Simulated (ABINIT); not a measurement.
Crystal: NbB2.

```
Nb B
1.0
     3.08600    0.00000    0.00000
    -1.54300    2.67255    0.00000
     0.00000    0.00000    3.30600
Nb B
1 2
Direct
  0.00000 0.00000 0.00000
  0.66667 0.33333 0.50000
  0.33333 0.66667 0.50000
```

| Property | Result |
| --- | --- |
| Program | ABINIT 10.8.3 (patched build) |
| Task | relaxation of cell and atoms |
| Functional | LDA |
| Potentials or basis | JTH PAW LDA v2.0 |
| Cutoff | 435 eV |
| k mesh | 8 × 8 × 6 |
| Occupations | fermi-dirac, width 0.05 eV |
| Spin | no spin polarisation |

At the start: pressure -4.8 GPa; volume 9.09 Å³/atom.

How do energy, volume and symmetry change on relaxing?

Over 7 steps the energy falls by 2.1 meV/atom and the volume is 8.95 Å³/atom (-1.6 %); space group P6/mmm (No. 191, to 0.05 Å).

Step by step:
```
step  energy change (eV)  largest force (eV/Å)  pressure (GPa)  volume (Å³)
   1              0.0000                0.0000           -4.75        27.27
   2             -0.0063                0.0000           -0.30        26.87
   3             -0.0064                0.0000            0.01        26.84
   4             -0.0064                0.0000            0.11        26.83
   5             -0.0064                0.0000            0.07        26.84
   6             -0.0064                0.0000            0.02        26.84
   7             -0.0064                0.0000            0.00        26.84
```

Final structure:
```yaml
crystal:
  lattice:
    - [3.07288, 0.00000, 0.00000]
    - [-1.53644, 2.66119, 0.00000]
    - [0.00000, 0.00000, 3.28237]
  atoms:
    - { symbol: Nb, position: [0.00000, 0.00000, 0.00000] }
    - { symbol: B, position: [0.66667, 0.33333, 0.50000] }
    - { symbol: B, position: [0.33333, 0.66667, 0.50000] }
```

Caveat: the atomic spheres overlap.

A run of the LDA cell relaxation behind this (3 atoms in its input) took 62 s of wall time on one thread of Arm Neoverse V1. Launch command: `abinit run.abi > log 2>&1`. The host was shared with other jobs.
